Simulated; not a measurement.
The system is AgAu.

```
CELL_PARAMETERS angstrom
2.93517 0.00000 0.00000
-1.46758 2.54193 0.00000
0.00000 0.00000 4.69691
ATOMIC_POSITIONS crystal
Au 0.66667 0.33333 0.00000
Ag 0.00000 0.00000 0.50000
```

The cell comes from a database or a generator and needn't be the stable form of this composition.

```yaml
Program: an electronic-structure code
Task: single point
Functional: PBEsol
Potentials_or_basis: built-in PAW
Cutoff: "420 eV (not typed: the program's choice for these potentials)"
k_mesh: 10 × 10 × 6
Occupations: fermi-dirac, width 0.05 eV
Spin: no spin polarisation
```

On this cell: pressure -4.9 GPa; largest force under 0.003 eV/Å; band gap on the k mesh none (metal or under the smearing width).

The same run follows on a disturbed copy (atoms moved at random, drawn with an rms of 0.05 Å):

```
Au Ag
1.0
     2.93517    0.00000    0.00000
    -1.46758    2.54193    0.00000
     0.00000    0.00000    4.69691
Au Ag
1 1
Direct
  0.66103 0.31770 0.99729
  0.02031 0.01576 0.50354
```

What does the disturbed cell give?

The energy (extrapolated to zero smearing) moves by +2.8 meV/atom; pressure -4.7 GPa; largest force 0.202 eV/Å; band gap on the k mesh none (metal or under the smearing width).

Forces on the atoms (eV/Å):
```
Au   0.037  0.063  0.188
Ag  -0.037 -0.063 -0.188
```

Stress tensor (GPa, compression positive):
```
-4.96  0.20  0.06
 0.20 -5.95  0.10
 0.06  0.10 -3.32
```

Caveats: the PAW data sets come from PBE, with cores solved anew for the run's functional, which leaves a small shift of forces and pressure.

Time and hardware: of two timed runs behind this (PBEsol single point; inputs of 2 atoms), the shorter needed 2.3 s of wall time and the longer 11 s, on one thread of Intel Xeon at 2.3 GHz. Launch command: `dft run input.yaml --threads 1 --pin off --max-ram 3584MiB --backend cpu --events-out ev --progress --plain --runs-dir out`. The hosts were shared with other jobs. The program was a development build.
